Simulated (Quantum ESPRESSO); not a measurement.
The system is LaZn.

```xyz
2
Lattice="3.7500 0.0000 0.0000 0.0000 3.7500 0.0000 0.0000 0.0000 3.7500" Properties=species:S:1:pos:R:3 pbc="T T T"
La    1.8750    1.8750    1.8750
Zn    0.0000    0.0000    0.0000
```

- Program: Quantum ESPRESSO 7.5
- Task: single point
- Functional: PBE
- Potentials or basis: SSSP 1.3 efficiency PBE
- Cutoff: 748 eV
- Density cutoff: 5987 eV
- k mesh: 7 × 7 × 7
- Occupations: fermi-dirac, width 0.05 eV
- Spin: no spin polarisation

On this cell: pressure 0.8 GPa; largest force zero by symmetry; band gap on the k mesh none (metal or under the smearing width).

The same run follows on a disturbed copy (atoms moved at random, drawn with an rms of 0.05 Å):

```
La Zn
1.0
     3.75000    0.00000    0.00000
     0.00000    3.75000    0.00000
     0.00000    0.00000    3.75000
La Zn
1 1
Direct
  0.49848 0.49861 0.49915
  0.99407 0.00485 0.99246
```

Question: What does the disturbed cell give?

Answer: The energy (extrapolated to zero smearing) moves by +0.8 meV/atom; pressure 0.8 GPa; largest force 0.088 eV/Å; band gap on the k mesh none (metal or under the smearing width).

Forces on the atoms (eV/Å):
```
La  -0.038  0.054 -0.058
Zn   0.038 -0.054  0.058
```

Of two timed runs behind this (PBE single point; inputs of 2 atoms), the shorter took 52 s of wall time and the longer 3.7 min, on one thread of Arm Neoverse V2. Launch command of the longer: `OMP_NUM_THREADS=1 pw.x -in pw.in > pw.out`. The hosts were shared with other jobs.
